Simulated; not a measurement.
## InAs: equation of state with PBE

Crystal: InAs.

```
CELL_PARAMETERS angstrom
4.31140 0.00000 0.00000
-2.15570 3.73378 0.00000
0.00000 0.00000 7.08879
ATOMIC_POSITIONS crystal
In 0.33333 0.66667 0.00059
In 0.66667 0.33333 0.50059
As 0.33333 0.66667 0.37491
As 0.66667 0.33333 0.87491
```

Measurements of this composition are mostly on another form, of space group No. 216.

* Program: an electronic-structure code
* Task: equation of state
* Functional: PBE
* Potentials or basis: built-in PAW large core
* Cutoff: 420 eV
* Density cutoff: 1680 eV
* k mesh: 7 × 7 × 4
* Occupations: fermi-dirac, width 0.05 eV
* Spin: no spin polarisation

The equilibrium volume is 29.61 Å³/atom. The bulk modulus at fixed shape and positions is 48 GPa and the pressure derivative of the bulk modulus is 4.7.

Energy against volume, from the lowest point:
| volume (Å³/atom) | energy (meV/atom) |
| --- | --- |
| 26.817 | 47.89 |
| 27.387 | 29.13 |
| 27.958 | 15.45 |
| 28.529 | 6.34 |
| 29.099 | 1.34 |
| 29.670 | 0.00 |
| 30.240 | 1.94 |

All runs of the series together: 34 s on 2 threads of Arm Neoverse V1, on a shared host.

Caveat: the cell was scaled at fixed shape and fractional positions, which overstates the stiffness of a crystal with free parameters, most of all of layers and chains; this set keeps more shells in the core, which shifts pressures and gaps.
